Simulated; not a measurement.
FeSb:

```
CELL_PARAMETERS angstrom
4.06000 0.00000 0.00000
-2.03000 3.51606 0.00000
0.00000 0.00000 5.13000
ATOMIC_POSITIONS crystal
Sb 0.66667 0.33333 0.75000
Sb 0.33333 0.66667 0.25000
Fe 0.00000 0.00000 0.50000
Fe 0.00000 0.00000 0.00000
```

Program: an electronic-structure code. Alike in all runs: potentials or basis built-in PAW; spin collinear, ferromagnetic start; cell as given; k mesh 8 × 8 × 5; cutoff (eV) 420.

**Question.** Order these runs on this cell by their pressure, lowest first.
A. level revPBE; smearing fermi-dirac 0.05 eV; points for each segment of the path 14
B. level PBE; smearing gaussian 0.029 eV
C. level BLYP; smearing fermi-dirac 0.05 eV; points for each segment of the path 14

**Answer.** B (-3.7 GPa), A (-1.6 GPa), C (2.0 GPa).

Caveats: only a ferromagnetic start was run, and an antiferromagnetic order may lie lower in energy; the PAW data sets come from PBE, with cores solved anew for the run's functional, which leaves a small shift of forces and pressure (some runs).

Cost: 3 timed runs behind this (inputs of 4 atoms) took 7.2 to 10 s of wall time each, on 2 threads of AMD EPYC 9R45 (Zen 5) or Intel Xeon Platinum 8375C (Ice Lake). The hosts were shared with other jobs. The program was a development build.
